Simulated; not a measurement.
Input and command of a calculation (plane waves; scalar-relativistic PAW potentials unless the input names others):

```yaml
crystal:
  lattice:
    - [3.3473223401, 0.0, 0.0]
    - [-1.6736611701, 2.8988661812, 0.0]
    - [0.0, 0.0, 5.1391180229]
  atoms:
    - { symbol: Zr, position: [0.0, 0.0, 0.0] }
    - { symbol: S, position: [0.3333333333, 0.6666666667, 0.2965634069] }
    - { symbol: S, position: [0.6666666667, 0.3333333333, 0.7034365931] }
basis:
  ecutwfc: 420
kpoints:
  mp_grid: { grid: [12, 12, 8] }
hamiltonian:
  xc: pbesol
scf:
  occupations: { method: gaussian, width: 1.0 }
  max_iter: 100
output:
  forces: true
  eigenvalues: true
  stress: true
```

```bash
dft run input.yaml --threads 1 --pin off --max-ram 3072MiB --backend cpu --events-out ev --progress --plain --runs-dir out
```

Abridged log:
```
band count auto-derived: 17 (N_el = 24.0; filled up to band 12; 16 by the electrons, moments and atoms)
Pseudopotentials: kind: paw
Pseudopotential: Zr, paw, valence charge 12, recommended cutoff 420 eV (normal)
Pseudopotential: S, paw, valence charge 6, recommended cutoff 420 eV (normal)
Functional definition: PBEsol
Crystal: 3 atoms, lattice volume = 49.867 Å³
Basis set: ecut = 420 eV, 977 PW (Γ), exchange–correlation on 48×48×72 points (8 copies of the dense FFT grid, shifted against one another)
Bands: 17, of which v1, the nominal top of the filled ones, is band 12 counted from 1 (11 counted from 0)
Symmetry: 12 space group operations
Space group: P-3m1 (ITA 164), of the structure as read, at distance tolerance 3.7e-5 Å
k-points: 131 of 1152
Initial density: superposition of atomic densities (neutral atoms: chi_scale 0, normalization atom), corrected by the library's trained network
Initial wavefunctions: pseudopotential atomic-orbital guess
Functional: x = pbesol(κ = 0.804, μ = 0.12345679), c = pbesol(β = 0.046)
SCF iter   1: F=—  HF=-5902.528941 eV  |F-HF|=—  |Δ(HF+E_count)|=         —  Δρ=1.03e-2  dr2=1.09e-1  ethr=1.77e-3  ⟨swp⟩=5.1  Hψ=11298  notcnv=0
SCF iter   2: F=—  HF=-5902.517956 eV  |F-HF|=—  |Δ(HF+E_count)|=   1.10e-2  Δρ=7.52e-3  dr2=6.60e-2  ethr=4.55e-4  ⟨swp⟩=1.0  Hψ=3275  notcnv=0
SCF iter   3: F=—  HF=-5902.505739 eV  |F-HF|=—  |Δ(HF+E_count)|=   1.22e-2  Δρ=1.12e-3  dr2=5.12e-4  ethr=2.75e-4  ⟨swp⟩=2.3  Hψ=3100  notcnv=0
SCF iter   4: F=—  HF=-5902.505787 eV  |F-HF|=—  |Δ(HF+E_count)|=   4.81e-5  Δρ=5.15e-4  dr2=4.32e-4  ethr=2.14e-6  ⟨swp⟩=2.1  Hψ=3342  notcnv=0
SCF iter   5: F=—  HF=-5902.505701 eV  |F-HF|=—  |Δ(HF+E_count)|=   8.64e-5  Δρ=1.56e-4  dr2=9.38e-6  ethr=1.80e-6  ⟨swp⟩=2.0  Hψ=3032  notcnv=0
SCF iter   6: F=—  HF=-5902.505661 eV  |F-HF|=—  |Δ(HF+E_count)|=   3.98e-5  Δρ=1.80e-5  dr2=6.57e-8  ethr=4.17e-10  ⟨swp⟩=4.5  Hψ=11201  notcnv=0
SCF iter   7: F=-5902.505661 eV  HF=-5902.505661 eV  |F-HF|=7.28e-11  |Δ(HF+E_count)|=   9.41e-8  Δρ=1.65e-6  dr2=1.10e-9  ethr=2.74e-10  ⟨swp⟩=2.1  Hψ=8183  notcnv=0
SCF 1 converged in 7 iterations: F = -5902.505661 eV  dr2 = 1.10e-9
SCF converged after 7 iterations
Free energy (F): -5902.505661 eV
Harris-Foulkes:  -5902.505661 eV  (|F-HF|=7.28e-11)
Internal energy: -5902.087198 eV  (E = F + TS)
E sigma→0 (E₀):  -5902.296429 eV
Entropy (-TS):   -0.418464 eV (-139.488 meV/atom)
Fermi energy:    12.030217 eV
--- Forces (eV/Å), atoms counted from 1 ---
  atom   1  Zr     0.00000000     0.00000000     0.00000000
  atom   2  S      0.00000000     0.00000000     0.23452893
  atom   3  S      0.00000000     0.00000000    -0.23452893
--- Stress (GPa, compression-positive) ---
       21.386669       0.000000       0.000000
        0.000000      21.386669       0.000000
        0.000000       0.000000      22.702599
  P = ⅓ Tr σ = 21.8253 GPa (218.253 kbar)
```

Question: What is wrong with this input?

Answer: The fault is a smearing of electronvolts (scf.occupations: {"method": "gaussian", "width": 0.01} → {"method": "gaussian", "width": 1.0}, the first being the value of the sound run). Setting it back cures it. The run converged all the same, with an energy at zero smearing 15.39 meV/atom above the reference's, pressure 21.83 GPa, largest force 0.235 eV/Å, no gap on the mesh, so convergence alone doesn't show that an input is right. A reference run on usual settings, whose relaxation ended at this geometry, converged, and the end of its own relaxation has pressure 22.00 GPa, largest force 0.001 eV/Å, no gap on the mesh (its cell was held, or driven to that pressure on purpose).

Time: 2.4 s on 1 thread of AMD EPYC 9R45 96-Core Processor (Zen 5), on a shared host, peak memory 0.43 GiB.